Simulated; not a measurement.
Runs of the program on BaC2. Symmetry: R-3m, No. 166, trigonal system. Conventional cell: a = 5.238 Å, b = 5.238 Å, c = 7.458 Å, α = 90.00°, β = 90.00°, γ = 120.00°. Ba (site symmetry -3m) has 8 C at 3.08 to 3.10 Å as nearest neighbours. C (site symmetry 3m) has 1 C at 1.27 Å as nearest neighbours. The cell comes from a database or a generator and needn't be the stable form of this composition.

| screening (1/Å) | gap on the mesh (eV) | largest force (eV/Å) |
| --- | --- | --- |
| 0.15 | 2.84 | (a) |
| 0.1 | 3.01 | 0.95 |
| 0.3 | 2.43 | (b) |
| 0.6 | 1.95 | 0.61 |
| 0.2 | 2.68 | 0.93 |
| 0.4 | 2.23 | 0.79 |

Alike in all rows: task single point; level HSE06 form with a typed share of exact exchange; potentials or basis built-in PAW; no spin polarisation; cell as given; k mesh 4 × 4 × 4; cutoff (eV) 420; smearing fermi-dirac 0.05 eV.

**Question.** Fill in the values left out.

**Answer.** (a) 0.94; (b) 0.87.

Caveats: spin-orbit coupling is left out, which moves the levels of the heavy elements; the PAW data sets come from PBE, with cores solved anew for the run's functional, which leaves a small shift of forces and pressure.

A k mesh can miss the band edges, and the runs leave out spin-orbit coupling on Ba.

Not every run made on this cell is shown here.

Time and hardware: 6 timed runs behind this (inputs of 3 atoms) took 18 to 28 s of wall time each (median 24 s), on 2 threads of Intel Xeon at 2.7 GHz. Launch command: `dft run input.yaml --threads 2 --pin off --max-ram 5632MiB --backend cpu --events-out ev --progress --plain --runs-dir out`. The hosts were shared, so the times are rough. The program was a development build.
